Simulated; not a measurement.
Crystal: CaCl2.

```xyz
6
Lattice="6.4052 0.0000 0.0000 0.0000 6.4052 0.0000 0.0000 0.0000 4.1843" Properties=species:S:1:pos:R:3 pbc="T T T"
Ca    0.0000    0.0000    0.0000
Ca    3.2026    3.2026    2.0922
Cl    1.2605    5.1447    2.0922
Cl    1.9421    1.9421    0.0000
Cl    5.1447    1.2605    2.0922
Cl    4.4631    4.4631    0.0000
```

The cell comes from a database or a generator and needn't be the stable form of this composition.

Base run:

```yaml
Program: an electronic-structure code
Functional: PBEsol
Potentials_or_basis: all-electron LAPW, scalar-relativistic
Cutoff: 172 eV
Density_cutoff: 687 eV
Basis_error_allowed: 0.002 eV/atom
k_mesh: 4 × 4 × 7
Occupations: fermi-dirac, width 0.05 eV
Spin: no spin polarisation
```

Its results: band gap on the k mesh 5.23 eV, direct; pressure -1.1 GPa; largest force 0.054 eV/Å.

Q: The run is repeated on the same cell with these changes: functional from PBEsol to LDA. What comes out?

A: Band gap on the k mesh 5.05 eV, direct; pressure -2.8 GPa; largest force 0.081 eV/Å.

LDA binds more tightly than PBEsol, so the same cell stands under less pressure.

Not every run made on this cell is shown here.

Wall time of the runs with 6 atoms in the input: LDA band structure, 23 s; PBEsol band structure, 23 s. They ran on 4 threads of Intel Xeon at 2.5 GHz (Skylake/Cascade Lake). This isn't a like-for-like benchmark. The hosts were shared with other jobs. The program was a development build.
